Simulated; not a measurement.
Write the native input for the program that does the following.

| Property | Result |
| --- | --- |
| Task | relaxation of cell and atoms |
| Functional | PBE |
| Potentials or basis | built-in PAW |
| Cutoff | 420 eV (not typed: the program's choice for these potentials) |
| k mesh | 7 × 7 × 7 |
| Occupations | fermi-dirac, width 0.05 eV |
| Spin | no spin polarisation |

Crystal: Mg2Ge.

```xyz
3
Lattice="0.0000 3.1890 3.1890 3.1890 0.0000 3.1890 3.1890 3.1890 0.0000" Properties=species:S:1:pos:R:3 pbc="T T T"
Ge    0.0000    0.0000    0.0000
Mg    4.7835    4.7835    4.7835
Mg    1.5945    1.5945    1.5945
```

One way to write it, as run:

input.yaml

```yaml
crystal:
  lattice:
    - [0.0, 3.189, 3.189]
    - [3.189, 0.0, 3.189]
    - [3.189, 3.189, 0.0]
  atoms:
    - { symbol: Ge, position: [0.0, 0.0, 0.0] }
    - { symbol: Mg, position: [0.75, 0.75, 0.75] }
    - { symbol: Mg, position: [0.25, 0.25, 0.25] }
hamiltonian:
  xc: pbe
  pseudopotentials: { kind: paw }
kpoints:
  mp_grid: { grid: [7, 7, 7] }
scf:
  occupations: { method: fermi_dirac, width: 0.05 }
output:
  forces: true
  stress: true
  eigenvalues: true
relax:
  f_tol: 0.01
  max_steps: 40
  cell: { stress_tol: 0.05 }
```

Potentials or basis: built-in PAW.

Launch:

```console
$ dft run input.yaml --threads 2 --pin off --max-ram 5632MiB --backend cpu --events-out ev --progress --plain --runs-dir out
```

Results of the run:

* Relaxed volume: 22.05 Å³/atom
* Relaxed cell: a = 4.540 Å, b = 4.540 Å, c = 4.540 Å, α = 60.00°, β = 60.00°, γ = 60.00°
* Space group after relaxing (to 0.05 Å): Fm-3m (No. 225)
* Energy gained by relaxing: 1.3 meV/atom
* Ionic steps: 4
* Pressure after relaxing: 0.0 GPa
* Band gap on the k mesh: 0.30 eV, indirect (least direct gap 0.95 eV)

Caveat: odd divisions of the mesh miss points on the zone boundary, where band edges often lie, so the gap on the mesh can be too wide; the plane-wave basis is chosen anew once the cell has moved, so the energies of steps on either side of that aren't comparable.

Wall time 4.4 s on 2 threads of Arm Neoverse V1 (shared host), peak memory 0.33 GiB.
